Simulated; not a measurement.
Input, command and steps of a relaxation.

```yaml
crystal:
  lattice:
    - [4.0444043903, 0.0, 0.0]
    - [0.0, 4.0444043903, 0.0]
    - [0.0, 0.0, 4.0444043903]
  atoms:
    - { symbol: "Y", position: [0.0, 0.0, 0.0] }
    - { symbol: Pt, position: [0.0, 0.5, 0.5] }
    - { symbol: Pt, position: [0.5, 0.0, 0.5] }
    - { symbol: Pt, position: [0.5, 0.5, 0.0] }
basis:
  ecutwfc: 420
kpoints:
  mp_grid: { grid: [10, 10, 10] }
hamiltonian:
  xc: pbesol
scf:
  occupations: { method: gaussian, width: 0.1 }
output:
  forces: true
  stress: true
  eigenvalues: true
relax:
  adjacent_minimum: "off"
  f_tol: 0.01
  max_steps: 60
  cell: { stress_tol: 0.1 }
```

```bash
dft run input.yaml --threads 1 --pin off --max-ram 2560MiB --backend cpu --events-out ev --progress --plain --runs-dir out
```

All numbers below come from DFT PBEsol, scalar-relativistic, plane waves, PAW.

Of 5 frames 4 are shown, positions in Å and forces in eV/Å; the SCF threshold varies from step to step. Steps run on the plane waves of an earlier cell, with a Pulay correction in the pressure. The basis is chosen afresh for the last frame, the zero of the energies, and at times for earlier ones too; energy and pressure can step there, also at an unchanged geometry. Where two frames share a geometry here, they differ by under 2 meV/atom and 0.3 GPa. The mark taken_back stands on steps that the optimiser undid.

```xyz
4
Lattice="4.0444 0.0000 0.0000 0.0000 4.0444 0.0000 0.0000 0.0000 4.0444" Properties=species:S:1:pos:R:3:forces:R:3 pbc="T T T" step=1 free_energy_over_end_meV_per_atom=1.74 pressure_GPa=2.63
Y     0.0000    0.0000    0.0000    0.0000    0.0000    0.0000
Pt    0.0000    2.0222    2.0222    0.0000    0.0000    0.0000
Pt    2.0222    0.0000    2.0222    0.0000    0.0000    0.0000
Pt    2.0222    2.0222    0.0000    0.0000    0.0000    0.0000
4
Lattice="4.1027 0.0000 0.0000 0.0000 4.1027 0.0000 0.0000 0.0000 4.1027" Properties=species:S:1:pos:R:3:forces:R:3 pbc="T T T" step=2 free_energy_over_end_meV_per_atom=9.09 pressure_GPa=-5.43 taken_back
Y     0.0000    0.0000    0.0000    0.0000    0.0000    0.0000
Pt    0.0000    2.0513    2.0513    0.0000    0.0000    0.0000
Pt    2.0513    0.0000    2.0513    0.0000    0.0000    0.0000
Pt    2.0513    2.0513    0.0000    0.0000    0.0000    0.0000
4
Lattice="4.0630 0.0000 0.0000 0.0000 4.0630 0.0000 0.0000 0.0000 4.0630" Properties=species:S:1:pos:R:3:forces:R:3 pbc="T T T" step=3 free_energy_over_end_meV_per_atom=0.06 pressure_GPa=-0.16
Y     0.0000    0.0000    0.0000    0.0000    0.0000    0.0000
Pt    0.0000    2.0315    2.0315    0.0000    0.0000    0.0000
Pt    2.0315    0.0000    2.0315    0.0000    0.0000    0.0000
Pt    2.0315    2.0315    0.0000    0.0000    0.0000    0.0000
4
Lattice="4.0620 0.0000 0.0000 0.0000 4.0620 0.0000 0.0000 0.0000 4.0620" Properties=species:S:1:pos:R:3:forces:R:3 pbc="T T T" step=5 free_energy_over_end_meV_per_atom=0.00 pressure_GPa=-0.01
Y     0.0000    0.0000    0.0000    0.0000    0.0000    0.0000
Pt    0.0000    2.0310    2.0310    0.0000    0.0000    0.0000
Pt    2.0310    0.0000    2.0310    0.0000    0.0000    0.0000
Pt    2.0310    2.0310    0.0000    0.0000    0.0000    0.0000
```

The run took 34 s on 1 thread of Arm Neoverse V2 (shared host), peak memory 0.41 GiB.

Spin–orbit coupling is left out, which can shift energies with elements as heavy as these.